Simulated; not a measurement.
# Ge on a Ga site in GaN

Computed with DFT PBE, scalar-relativistic, plane waves, PAW. Settings: 420 eV cutoff, 2×2×2 k-mesh, shifted by half a step, Gaussian smearing of 0.01 eV, collinear spin in charge 0 alone.

Host crystal, relaxed:

```xyz
4
Lattice="3.2184 0.0000 0.0000 -1.6092 2.7872 0.0000 0.0000 0.0000 5.2432" Properties=species:S:1:pos:R:3 pbc="T T T"
Ga    1.6092    0.9291    2.6170
Ga    0.0000    1.8581    5.2386
N     1.6092    0.9291    4.5923
N     0.0000    1.8581    1.9707
```

Supercell of 48 atoms, rows in host cell vectors: 0 2 -1; 2 0 -1; -2 -2 -1. Atoms relax at the host's cell, keeping the symmetry that the supercell leaves at the site. The cell is small, so energies carry finite-size errors of tenths of an eV. The host's Kohn–Sham gap is 1.71 eV.

Defect: Ge on a Ga site at (0.667, 0.333, 0.499) of the host cell, charge 0.

Task: Give the relaxed supercell.

Result:
```
CELL_PARAMETERS angstrom
-3.21837 5.57438 -5.24317
6.43674 0.00000 -5.24317
-3.21837 -5.57438 -5.24317
ATOMIC_POSITIONS crystal
Ge 0.00029 0.16695 0.33362
Ga 0.66511 0.33477 0.49899
Ga 0.33432 0.00049 0.16447
Ga 0.16566 0.83178 0.50144
Ga 0.83114 0.50099 0.16716
Ga 0.49964 0.66734 0.33342
Ga 0.16811 0.33233 0.99845
Ga 0.83382 0.99780 0.66765
Ga 0.50067 0.16675 0.83297
Ga 0.00009 0.66630 0.83400
Ga 0.66678 0.83344 0.00011
Ga 0.33440 0.50107 0.66774
Ga 0.00211 0.83188 0.16685
Ga 0.66522 0.00018 0.33544
Ga 0.33383 0.66668 0.00028
Ga 0.16852 0.50076 0.33522
Ga 0.83352 0.16877 0.99855
Ga 0.49993 0.33363 0.16633
Ga 0.16696 0.99966 0.83326
Ga 0.83300 0.66659 0.50029
Ga 0.50002 0.83361 0.66716
Ga 0.00188 0.33519 0.66743
Ga 0.66695 0.50049 0.83335
Ga 0.33409 0.16855 0.50185
N 0.87827 0.04493 0.21160
N 0.54067 0.20795 0.37436
N 0.20823 0.87483 0.04130
N 0.04103 0.70733 0.37462
N 0.70796 0.37489 0.04150
N 0.37436 0.54106 0.20800
N 0.04129 0.20770 0.87400
N 0.70816 0.87463 0.54156
N 0.37440 0.04134 0.70770
N 0.87467 0.54103 0.70773
N 0.54144 0.70811 0.87477
N 0.20867 0.37533 0.54200
N 0.20216 0.04510 0.37367
N 0.87844 0.20700 0.53549
N 0.54135 0.87587 0.20851
N 0.37416 0.70922 0.54095
N 0.04033 0.36883 0.21177
N 0.70751 0.54160 0.37473
N 0.37494 0.20807 0.04085
N 0.04140 0.87418 0.70827
N 0.70920 0.04185 0.87468
N 0.20761 0.54083 0.87589
N 0.87518 0.70802 0.04253
N 0.54255 0.37428 0.70749
```
Around the defect: 3 N at 1.91 Å, 1 N at 1.92 Å. The run ended with a moment of 0.50 μB, which may not be the ground spin state.

Wall-clock times with 48 atoms in the input, where recorded: PBE single point, 13 s on 4 threads of Arm Neoverse V1; PBE relaxation (3 runs), 47 s to 2.8 min each on 4 threads (processor not recorded). Launch command: `dft run input.yaml --threads 4 --pin off --max-ram 6144MiB --backend cpu --events-out ev --progress --plain --runs-dir out`. Each time covers all that its run computed. Some machines were shared with other jobs. The program was a development build.
